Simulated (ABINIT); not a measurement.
# BaO (Fm-3m) in ABINIT: a series of runs, part 2 of 2

ABINIT 10.8.3 (patched build). Earlier steps stand in the parts before.

**3. Single point, HSE06**

Input file run.abi:

```
# Pseudopotentials
pp_dirpath "./"
pseudos "Ba.upf, O.upf"

# Structure
acell 7.3493098652 7.3493098652 7.3493098652
rprim
     0.0000000000     0.7071067812     0.7071067812
     0.7071067812     0.0000000000     0.7071067812
     0.7071067812     0.7071067812     0.0000000000
ntypat 2
znucl 56 8
natom 2
typat 1 2
xred
     0.0000000000     0.0000000000     0.0000000000
     0.5000000000     0.5000000000     0.5000000000

# Plane-wave basis
ecut 35.0

# k points
kptopt 1
ngkpt 6 6 6
nshiftk 1
shiftk 0.0 0.0 0.0

# Exchange and correlation
ixc -428

# Bands and occupations
nband 10
occopt 1

# SCF cycle
nstep 60
diemac 6.0
toldfe 1.0e-7

# Output
iomode 3
prtwf 0
prtden 0
prteig 0
prtebands 0
enunit 1
```

Potentials or basis: PseudoDojo NC SR PBE v0.4.1 standard.

On the command line:

```console
$ mpirun --bind-to none -np 8 abinit run.abi > log 2>&1
```

run.abo:

```text
.Version 10.8.3 of ABINIT
 Symmetries : space group Fm -3 m (#225); Bravais cF (face-center cubic)
================================================================================
 Values of the parameters that define the memory need of the present run
     intxc =       0    ionmov =       0      iscf =       7    lmnmax =       6
     lnmax =       6     mgfft =      40  mpssoang =       3    mqgrid =    3001
     natom =       2  nloc_mem =       1    nspden =       1   nspinor =       1
    nsppol =       1      nsym =      48    n1xccc =    2501    ntypat =       2
    occopt =       1   xclevel =       2
       mpw =        2798          nfft =       64000          nkpt =          16
================================================================================
================================================================================

--------------------------------------------------------------------------------
------------- Echo of variables that govern the present computation ------------
--------------------------------------------------------------------------------
 -outvars: echo values of preprocessed input variables --------
            acell      7.3493098652E+00  7.3493098652E+00  7.3493098652E+00 Bohr
              amu      1.37327000E+02  1.59994000E+01
           diemac      6.00000000E+00
             ecut      3.50000000E+01 Hartree
           enunit           1
              ixc        -428
                       outvar_i_n : Printing only first  50 k-points.
         kptrlatt        6    0    0      0    6    0      0    0    6
[... 171 lines left out ...]
Ewald energy        : -3.62875665813371E+01
psp_core            :  1.87806496906867E+00
local_psp           : -2.51082870424287E+01
non_local_psp+x     : -4.33929738069498E-01
total_energy        : -4.47169187252708E+01
...

--- !EnergyTermsDC
iteration_state     : {dtset: 1, }
comment             : '"Double-counting" decomposition of free energy'
band_energy         : -3.09335950330171E+00
Ewald energy        : -3.62875665813371E+01
psp_core            :  1.87806496906867E+00
xc_dc               : -7.21267247355687E+00
total_energy_dc     : -4.47155335891270E+01
...

 Cartesian components of stress tensor (hartree/bohr^3)
  sigma(1 1)= -5.18671700E-05  sigma(3 2)=  0.00000000E+00
  sigma(2 2)= -5.18671700E-05  sigma(3 1)=  0.00000000E+00
  sigma(3 3)= -5.18671700E-05  sigma(2 1)=  0.00000000E+00

-Cartesian components of stress tensor (GPa)         [Pressure=  1.5260E+00 GPa]
- sigma(1 1)= -1.52598483E+00  sigma(3 2)=  0.00000000E+00
- sigma(2 2)= -1.52598483E+00  sigma(3 1)=  0.00000000E+00
- sigma(3 3)= -1.52598483E+00  sigma(2 1)=  0.00000000E+00

== END DATASET(S) ==============================================================
================================================================================

 -outvars: echo values of variables after computation  --------
            acell      7.3493098652E+00  7.3493098652E+00  7.3493098652E+00 Bohr
           etotal     -4.4716918725E+01
            fcart     -0.0000000000E+00 -0.0000000000E+00 -0.0000000000E+00
                      -0.0000000000E+00 -0.0000000000E+00 -0.0000000000E+00
            rprim      0.0000000000E+00  7.0710678120E-01  7.0710678120E-01
                       7.0710678120E-01  0.0000000000E+00  7.0710678120E-01
                       7.0710678120E-01  7.0710678120E-01  0.0000000000E+00
           strten     -5.1867169999E-05 -5.1867169999E-05 -5.1867169999E-05
                       0.0000000000E+00  0.0000000000E+00  0.0000000000E+00
           xangst      0.0000000000E+00  0.0000000000E+00  0.0000000000E+00
                       2.7499999982E+00  2.7499999982E+00  2.7499999982E+00
             xred      0.0000000000E+00  0.0000000000E+00  0.0000000000E+00
                       5.0000000000E-01  5.0000000000E-01  5.0000000000E-01
 Calculation completed.
```

Hardware: 8 MPI ranks of AMD EPYC 9R45 (Zen 5), shared host.

What came out:

| Item | Value |
| --- | --- |
| Free energy | -1216.8093 eV |
| Band gap on the k mesh | 3.13 eV, direct |
| Valence electrons inside the program's atomic spheres | Ba 5.29; O 6.12 |

Levels at points of the mesh, in eV from the valence-band top:
| k point | band 6 | band 7 | band 8 | band 9 | band 10 |
| --- | --- | --- | --- | --- | --- |
| (0.00, 0.00, 0.00) | -0.51 | -0.51 | -0.51 | 4.89 | 6.06 |
| (0.50, 0.00, 0.00) | -2.20 | -1.71 | -1.71 | 6.34 | 8.78 |
| (0.50, 0.50, 0.00) | -0.25 | -0.25 | 0.00 | 3.13 | 7.51 |

Caveat: the cutoff is too short for stress, so the log's stress isn't used; this set's barium file shifts pressures by 1 GPa against other sets; Libxc's HSE differs a little from that of other programs; this release of the barium file is off; the potentials were made for another functional, which shifts forces and pressure; spin-orbit coupling is left out, which moves the levels of the heavy elements.

**4. Single point, PBE0**

Input file run.abi:

```
pp_dirpath "./"
pseudos "56_Ba_10_2.8_2.8_pbe_n_v1.0.psp8, 08_O_6_1.2_1.4_pbe_n_v1.0.psp8"

acell 3.8890872965 3.8890872965 3.8890872965 Angstrom
rprim
     0.0000000000     0.7071067812     0.7071067812
     0.7071067812     0.0000000000     0.7071067812
     0.7071067812     0.7071067812     0.0000000000
ntypat 2
znucl 56 8
natom 2
typat 1 2
xcart
     0.0000000000     0.0000000000     0.0000000000
     2.7500000000     2.7500000000     2.7500000000 Angstrom

ecut 35.0

kptopt 1
ngkpt 3 3 3
nshiftk 1
shiftk 0.0 0.0 0.0

ixc 41
hyb_mixing 0.25

nband 12
occopt 3
tsmear 0.05 eV

nstep 60
toldfe 1.0e-7

iomode 3
prtwf 0
prtden 0
prteig 0
prtebands 0
```

Potentials or basis: SPMS NC PBE v1.0.

On the command line:

```console
$ mpirun --bind-to none -np 4 abinit run.abi > log 2>&1
```

Results (log left out):

| Quantity | Value |
| --- | --- |
| Free energy | -1221.7233 eV |
| Band gap on the k mesh | 4.71 eV, indirect (least direct gap 4.84 eV) |
| Valence electrons inside the program's atomic spheres | Ba 5.34; O 6.13 |

Levels at points of the mesh, in eV from the valence-band top:
```csv
k point,band 5,band 6,band 7,band 8,band 9,band 10,band 11,band 12
"(0.00, 0.00, 0.00)",-10.39,-0.28,-0.28,-0.28,5.96,7.17,7.17,7.17
```

Caveat: the k mesh is coarse (spacing up to 0.66 Å⁻¹), so the values aren't converged, least of all with exact exchange; exact exchange is summed on a coarse mesh, which widens gaps by tenths of an eV; the cutoff is too short for stress, so the log's stress isn't used; the potentials were made for another functional, which shifts forces and pressure; spin-orbit coupling is left out, which moves the levels of the heavy elements; an odd mesh through Γ misses points on the zone boundary, where band edges often lie.

**5. Single point, PBE0**

Edit run.abi of step 4 so:

```diff
@@ -24,3 +24,3 @@
 ixc 41
-hyb_mixing 0.25
+hyb_mixing 0.05
```

On the command line:

```console
$ mpirun --bind-to none -np 4 abinit run.abi > log 2>&1
```

The run converged. Its results:

```yaml
Free_energy: -1221.7030 eV
Band_gap_on_the_k_mesh: 3.06 eV, indirect (least direct gap 3.18 eV)
Valence_electrons_inside_the_program's_atomic_spheres: Ba 5.35; O 6.09
```

Levels at points of the mesh, in eV from the valence-band top:
```
           k point  band 6  band 7  band 8  band 9  band 10  band 11
(0.00, 0.00, 0.00)   -0.25   -0.25   -0.25    4.34     5.41     5.41
```

Caveat: the k mesh is coarse (spacing up to 0.66 Å⁻¹), so the values aren't converged, least of all with exact exchange; exact exchange is summed on a coarse mesh, which widens gaps by tenths of an eV; the cutoff is too short for stress, so the log's stress isn't used; the potentials were made for another functional, which shifts forces and pressure; spin-orbit coupling is left out, which moves the levels of the heavy elements; an odd mesh through Γ misses points on the zone boundary, where band edges often lie.

**6. Single point, PBE0**

Edit run.abi of step 5 so:

```diff
@@ -24,3 +24,3 @@
 ixc 41
-hyb_mixing 0.05
+hyb_mixing 0.15
```

Potentials or basis: SPMS NC PBE v1.0.

On the command line:

```console
$ mpirun --bind-to none -np 4 abinit run.abi > log 2>&1
```

Hardware: 4 MPI ranks of Arm Neoverse N1, shared host.

It converged, with:

```yaml
Free_energy: -1221.7042 eV
Band_gap_on_the_k_mesh: 3.88 eV, indirect (least direct gap 4.00 eV)
Valence_electrons_inside_the_program's_atomic_spheres: Ba 5.34; O 6.11
```

Levels at points of the mesh, in eV from the valence-band top:
| k point | band 4 | band 5 | band 6 | band 7 | band 8 | band 9 | band 10 | band 11 | band 12 |
| --- | --- | --- | --- | --- | --- | --- | --- | --- | --- |
| (0.00, 0.00, 0.00) | -10.27 | -10.27 | -0.26 | -0.26 | -0.26 | 5.14 | 6.29 | 6.29 | 6.29 |

Caveat: the k mesh is coarse (spacing up to 0.66 Å⁻¹), so the values aren't converged, least of all with exact exchange; exact exchange is summed on a coarse mesh, which widens gaps by tenths of an eV; the cutoff is too short for stress, so the log's stress isn't used; the potentials were made for another functional, which shifts forces and pressure; spin-orbit coupling is left out, which moves the levels of the heavy elements; an odd mesh through Γ misses points on the zone boundary, where band edges often lie.

**7. Single point, PBE0**

Edit run.abi of step 6 so:

```diff
@@ -24,3 +24,3 @@
 ixc 41
-hyb_mixing 0.15
+hyb_mixing 0.5
```

On the command line:

```console
$ mpirun --bind-to none -np 4 abinit run.abi > log 2>&1
```

Hardware: 4 MPI ranks of Arm Neoverse N1, shared host.

Results (log left out):

- Free energy: -1221.8414 eV
- Band gap on the k mesh: 6.83 eV, indirect (least direct gap 6.99 eV)
- Valence electrons inside the program's atomic spheres: Ba 5.34; O 6.17

Levels at points of the mesh, in eV from the valence-band top:
| k point | band 4 | band 5 | band 6 | band 7 | band 8 | band 9 | band 10 | band 11 | band 12 |
| --- | --- | --- | --- | --- | --- | --- | --- | --- | --- |
| (0.00, 0.00, 0.00) | -10.64 | -10.64 | -0.34 | -0.34 | -0.34 | 8.06 | 9.44 | 9.44 | 9.44 |

Caveat: the k mesh is coarse (spacing up to 0.66 Å⁻¹), so the values aren't converged, least of all with exact exchange; exact exchange is summed on a coarse mesh, which widens gaps by tenths of an eV; the cutoff is too short for stress, so the log's stress isn't used; the potentials were made for another functional, which shifts forces and pressure; spin-orbit coupling is left out, which moves the levels of the heavy elements; an odd mesh through Γ misses points on the zone boundary, where band edges often lie.

**8. Overview**

| level | potentials or basis | k mesh | smearing | most SCF steps | share of exact exchange | mesh quality | gap on the mesh (eV) |
| --- | --- | --- | --- | --- | --- | --- | --- |
| PBE | PseudoDojo NC SR PBE v0.4.1 standard | 6 × 6 × 6 | fixed | - | - | not flagged | 1.94 |
| HSE06 | PseudoDojo NC SR PBE v0.4.1 standard | 6 × 6 × 6 | fixed | 60 | - | not flagged | 3.13 |
| PBE0 | SPMS NC PBE v1.0 | 3 × 3 × 3 | fermi-dirac 0.05 eV | 60 | 0.25 | coarse | 4.71 |
| PBE0 | SPMS NC PBE v1.0 | 3 × 3 × 3 | fermi-dirac 0.05 eV | 60 | 0.05 | coarse | 3.06 |
| PBE0 | SPMS NC PBE v1.0 | 3 × 3 × 3 | fermi-dirac 0.05 eV | 60 | 0.15 | coarse | 3.88 |
| PBE0 | SPMS NC PBE v1.0 | 3 × 3 × 3 | fermi-dirac 0.05 eV | 60 | 0.5 | coarse | 6.83 |

Alike in all rows: task single point; no spin polarisation; cell as given; cutoff (eV) 952.

Caveats: some runs use coarse meshes; spin-orbit coupling is left out, which moves the levels of the heavy elements; the potentials were made for another functional, which shifts forces and pressure (some runs); exact exchange is summed on a coarse mesh, which widens gaps by tenths of an eV (some runs); an odd mesh through Γ misses points on the zone boundary, where band edges often lie (some runs); this set's barium file shifts pressures by 1 GPa against other sets (some runs); this release of the barium file is off (some runs); Libxc's HSE differs a little from that of other programs (some runs).

Absolute energies hang on the potentials; compare differences alone.
